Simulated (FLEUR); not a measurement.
The system is FeSi2 (Linzhiite).

```xyz
3
Lattice="2.6840 0.0000 0.0000 0.0000 2.6840 0.0000 0.0000 0.0000 5.1280" Properties=species:S:1:pos:R:3 pbc="T T T"
Fe    0.0000    0.0000    0.0000
Si    1.3420    1.3420    3.7434
Si    1.3420    1.3420    1.3846
```

Base run:

```yaml
Program: FLEUR MaX-R8.1 (later development tree)
Functional: LDA
Potentials_or_basis: all-electron
Basis: FLAPW
Kmax: 5.13 1/bohr
k_mesh: 8 × 8 × 4
Occupations: fermi-dirac, width 0.05 eV
Spin: collinear spin, ferromagnetic start
Starting_moments: "[3.0, 0.0, 0.0] μB"
Hubbard_terms: Fe d U = 4 eV
```

Its results: band gap on the k mesh none (metal or under the smearing width); net moment 1.31 μB per cell; site moments Fe +1.48; Si -0.04 μB.

Question: After a change of settings the same cell gave: band gap on the k mesh none (metal or under the smearing width); net moment 2.16 μB per cell; site moments Fe +2.36; Si -0.05 μB. Which change was it?
A. hubbard terms from Fe d U = 4 eV to Fe d U = 6 eV
B. hubbard terms from Fe d U = 4 eV to Fe d U = 8 eV
C. functional from LDA to PBEsol; hubbard terms from Fe d U = 4 eV to Fe d U = 2 eV
D. functional from LDA to PBEsol

Answer: B.

Caveats: the U is typed as a test and isn't derived for this compound.

Wall-clock times with 3 atoms in the input: PBEsol+U single point (4 runs), 5.4 to 14 min each; LDA+U single point (6 runs), 5.8 to 11 min each. They ran on one thread of Arm Neoverse V2. Launch command: `inpgen -f crystal.txt -profile fastHighL; fleur_MPI`. The times give a sense of scale, and aren't a controlled comparison. The hosts were shared, so the times are rough.
